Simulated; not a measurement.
## BaSr2P2O8: field gradients at two levels of theory

Cell: a Materials Project structure (computed, not necessarily an observed phase), taken as it stands.

Space group R-3m:H (No. 166); a = 5.5352, c = 20.4239 Å, γ = 120.00°.

```
site  Wyckoff  site symmetry       x       y       z
  Ba       3a            -3m  0.0000  0.0000  0.0000
  Sr       6c             3m  0.0000  0.0000  0.7907
   P       6c             3m  0.0000  0.0000  0.5900
  O6       6c             3m  0.0000  0.0000  0.6661
  O8      18h             .m  0.1533  0.8467  0.5639
```

One atom of each set is listed; the run and its k-mesh use a cell of 13 atoms with edges of 7.52, 7.52, 7.52 Å.

First run. Computed with an electronic-structure code: DFT, PBE, plane waves and PAW, scalar-relativistic, 420 eV cutoff, Γ-centred 5×5×5 k-points, Fermi–Dirac smearing 0.02 eV.

```
site  V_zz (10²¹ V/m²)     η
  Ba            -16.82  0.00
  Sr             -1.49  0.00
   P             -0.70  0.00
  O6              8.79  0.00
  O8              8.23  0.45
```

Second run. The same atoms and settings, except that spin–orbit coupling is included (fully relativistic PAW files).

Task: What does the second run give?

Result: 

```tsv
site	V_zz	η	change of V_zz
Ba	-16.86	0.00	-0.04
Sr	-1.49	0.00	0.00
P	-0.70	0.00	0.00
O6	8.79	0.00	0.00
O8	8.23	0.45	0.00
```

The largest change of V_zz is on Ba, from -16.82 to -16.86.

Run times: of two timed runs behind this (inputs of 13 atoms), the shorter needed 28 s of wall time and the longer 3.3 min, on one thread of Intel Xeon Platinum 8375C (Ice Lake). Launch command: `dft run input.yaml --threads 1 --pin off --max-ram 2560MiB --backend cpu --events-out ev --progress --plain --runs-dir out`. The hosts were shared, so the times are rough. The program was a development build.
